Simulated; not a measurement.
**LiTiS2: frozen-core PAW against all-electron methods**

```xyz
4
Lattice="3.4383 0.0000 0.0000 -1.7192 2.9777 0.0000 0.0000 0.0000 6.1749" Properties=species:S:1:pos:R:3 pbc="T T T"
Li    0.0000    0.0000    3.0875
Ti    0.0000    0.0000    0.0000
S     1.7192    0.9926    4.7110
S     0.0000    1.9851    1.4639
```

Atoms are numbered in the order listed.

The cell is the one relaxed in the Materials Project (mp-9615), not relaxed further here; entries there can be hypothetical.

Spin polarisation is left out, and whether a magnetic state lies lower isn't shown here.

Methods: DFT, LDA, PAW with the program's default frozen-core files, scalar-relativistic; DFT, LDA, all-electron PAW with datasets made for the crystal, scalar-relativistic; DFT, LDA, all-electron LAPW, scalar-relativistic.

For PAW: a Γ-centred 14×14×7 k mesh, Fermi–Dirac smearing of 0.03 eV, cutoff 420 eV, no spin polarisation; the PAW files were made with PBE, and the program remakes their frozen cores for this functional. The crystal-made all-electron datasets (AE datasets) take a cutoff of 300 eV at this cell. LAPW targets a basis error of 1 meV/atom. The runs share mesh, smearing and spin set-up. Plane-wave (PAW) pressures include the program's estimate of the Pulay term.

Stress and pressure are positive in compression.

Levels count from the Fermi level.

```csv
quantity,PAW,AE datasets,LAPW
pressure (GPa),-5.64,-5.62,-5.62
stress xx (GPa),-6.03,-6.01,-6.01
stress zz (GPa),-4.87,-4.85,-4.84
"force on S3, z (eV/Å)",0.250,0.250,0.250
highest filled level at Γ (eV),-1.034,-1.035,-1.035
lowest empty level at Γ (eV),0.071,0.070,0.070
highest filled level at A (eV),-1.106,-1.107,-1.107
lowest empty level at A (eV),0.098,0.099,0.099
```

PAW's pressure differs from the LAPW value by -0.02 GPa.

Time and hardware: 3 timed runs behind this (inputs of 4 atoms) took 35 to 73 s of wall time each, on one thread (processor not recorded). The program was a development build.
